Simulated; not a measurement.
## Migration of O in SnS

Computed with an electronic-structure code, DFT PBE, scalar-relativistic, plane waves, PAW. Settings: 420 eV cutoff, 3×3×2 k-mesh, shifted by half a step, Gaussian smearing of 0.02 eV, no spin polarisation.

In a supercell of 16 host sites, interstitial O hops to an equivalent place, moving 1.82 Å between the relaxed ends. Climbing-image nudged elastic band at fixed cell with images 0 (start) to 6 (end), the path measured over all atoms, converged to 0.05 eV/Å; the order of the saddle wasn't checked, and the small cell leaves errors of about a tenth of an eV.

Command:

```bash
dft run input.yaml --threads 4 --pin off --max-ram 10240MiB --backend cpu --events-out ev --progress --plain --runs-dir out
```

Input:

```yaml
crystal:
  lattice:
    - [2.0586661408, 5.9156693508, -4.1205921607]
    - [2.0586661408, 5.9156693508, 4.1205921607]
    - [8.2346645631, 0.0, 0.0]
  atoms:
    - { symbol: Sn, position: [0.2567896583, -0.0518974664, 0.4439492321] }
    - { symbol: Sn, position: [0.7652459748, 0.4894397854, 0.4332876574] }
    - { symbol: Sn, position: [0.2693928009, -0.0048449518, 0.9341473503] }
    - { symbol: Sn, position: [0.7668670914, 0.4770650068, 0.9367120912] }
    - { symbol: Sn, position: [0.2537255941, 0.504857357, 0.0400478716] }
    - { symbol: Sn, position: [0.7777247287, 0.9872393474, 0.0695999281] }
    - { symbol: Sn, position: [0.2494785937, 0.4905306721, 0.5808425161] }
    - { symbol: Sn, position: [0.7711740098, 0.9883862464, 0.5496281601] }
    - { symbol: S, position: [0.3846688303, 0.247624983, 0.3353947836] }
    - { symbol: S, position: [0.9702653657, 0.7263580644, 0.3264245671] }
    - { symbol: S, position: [0.46183145, 0.2404194097, 0.825271074] }
    - { symbol: S, position: [0.9624921635, 0.7202506532, 0.8227512623] }
    - { symbol: S, position: [0.0152746893, 0.2999835922, 0.1650914008] }
    - { symbol: S, position: [0.5208473912, 0.8040580062, 0.1752790805] }
    - { symbol: S, position: [0.0109322869, 0.2887449956, 0.6762042401] }
    - { symbol: S, position: [0.5123263886, 0.8030782104, 0.6600301792] }
    - { symbol: O, position: [0.6264993352, 0.155261009, 0.3001728225] }
basis:
  ecutwfc: 420
  xc_grid: 2
kpoints:
  mp_grid: { grid: [3, 3, 2], shift: [0.0, 0.0, 0.5] }
hamiltonian:
  xc: pbe
scf:
  occupations: { method: gaussian, width: 0.02 }
output:
  forces: true
neb:
  images: 5
  f_tol: 0.05
  max_iterations: 70
  order_check: false
  final_atoms:
    - { symbol: Sn, position: [0.1981025336, 0.0067896583, 0.4439492321] }
    - { symbol: Sn, position: [0.7394397854, 0.5152459748, 0.4332876574] }
    - { symbol: Sn, position: [0.2451550482, 0.0193928009, 0.9341473503] }
    - { symbol: Sn, position: [0.7270650068, 0.5168670914, 0.9367120912] }
    - { symbol: Sn, position: [0.2372393474, 0.5277247287, 0.0695999281] }
    - { symbol: Sn, position: [0.754857357, 1.0037255941, 0.0400478716] }
    - { symbol: Sn, position: [0.2383862464, 0.5211740098, 0.5496281601] }
    - { symbol: Sn, position: [0.7405306721, 0.9994785937, 0.5808425161] }
    - { symbol: S, position: [0.497624983, 0.1346688303, 0.3353947836] }
    - { symbol: S, position: [0.9763580644, 0.7202653657, 0.3264245671] }
    - { symbol: S, position: [0.4904194097, 0.21183145, 0.825271074] }
    - { symbol: S, position: [0.9702506532, 0.7124921635, 0.8227512623] }
    - { symbol: S, position: [0.0540580062, 0.2708473912, 0.1752790805] }
    - { symbol: S, position: [0.5499835922, 0.7652746893, 0.1650914008] }
    - { symbol: S, position: [0.0530782104, 0.2623263886, 0.6600301792] }
    - { symbol: S, position: [0.5387449956, 0.7609322869, 0.6762042401] }
    - { symbol: O, position: [0.405261009, 0.3764993352, 0.3001728225] }
```

Course of the band:

```tsv
iteration	largest band force (eV/Å)	climbing image	energies over image 0 (eV)
1	269.094	none	0.000 3.413 23.732 47.353 23.732 3.413 0.000
2	75.506	none	0.000 1.456 3.235 13.633 3.235 1.456 0.000
3	44.781	none	0.000 0.694 1.805 7.836 1.805 0.694 0.000
4	17.316	none	0.000 0.386 1.213 3.326 1.213 0.386 0.000
5	5.985	none	0.000 0.283 0.917 1.450 0.917 0.283 0.000
6	3.012	none	0.000 0.259 0.629 0.868 0.630 0.259 0.000
7	0.969	none	0.000 0.252 0.511 0.877 0.511 0.252 0.000
8	1.621	none	0.000 0.218 0.433 0.720 0.432 0.218 0.000
9	1.276	none	0.000 0.187 0.322 0.548 0.322 0.187 0.000
10	0.755	none	0.000 0.182 0.258 0.373 0.258 0.182 0.000
27	0.129	2	0.000 0.101 0.205 0.097 0.120 0.154 0.000
28	0.139	2	0.000 0.100 0.204 0.090 0.117 0.155 0.000
29	0.143	2	0.000 0.100 0.204 0.077 0.112 0.158 0.000
30	0.157	2	0.000 0.100 0.203 0.061 0.097 0.167 0.000
31	0.177	2	0.000 0.101 0.203 0.051 0.081 0.174 0.000
32	0.156	2	0.000 0.097 0.202 0.048 0.083 0.171 0.000
33	0.109	2	0.000 0.096 0.202 0.050 0.091 0.165 0.000
34	0.089	2	0.000 0.095 0.202 0.049 0.091 0.165 0.000
35	0.062	2	0.000 0.095 0.201 0.047 0.085 0.168 0.000
36	0.047	2	0.000 0.094 0.201 0.047 0.087 0.167 0.000
```

Final band:

| image | path (Å) | E − E(0) (eV) | O x (Å) | O y (Å) | O z (Å) | force on O (eV/Å) |
| --- | --- | --- | --- | --- | --- | --- |
| 0 | 0.00 | 0.000 | 4.081 | 4.625 | -1.942 | 0.01 |
| 1 | 0.73 | 0.094 | 4.210 | 4.741 | -1.854 | 0.14 |
| 2 | 1.47 | 0.201 | 4.566 | 4.897 | -1.655 | 0.00 |
| 3 | 2.48 | 0.047 | 4.907 | 4.639 | -1.029 | 0.15 |
| 4 | 3.50 | 0.087 | 4.867 | 4.704 | -0.894 | 0.20 |
| 5 | 4.51 | 0.167 | 4.482 | 4.861 | -0.374 | 0.16 |
| 6 | 5.53 | 0.000 | 4.081 | 4.625 | -0.119 | 0.01 |

Barrier 0.20 eV. The run took 23 min on 4 threads of Oxide Virtual Turin-like Processor (Zen 5), on a shared host, peak memory 2.7 GiB.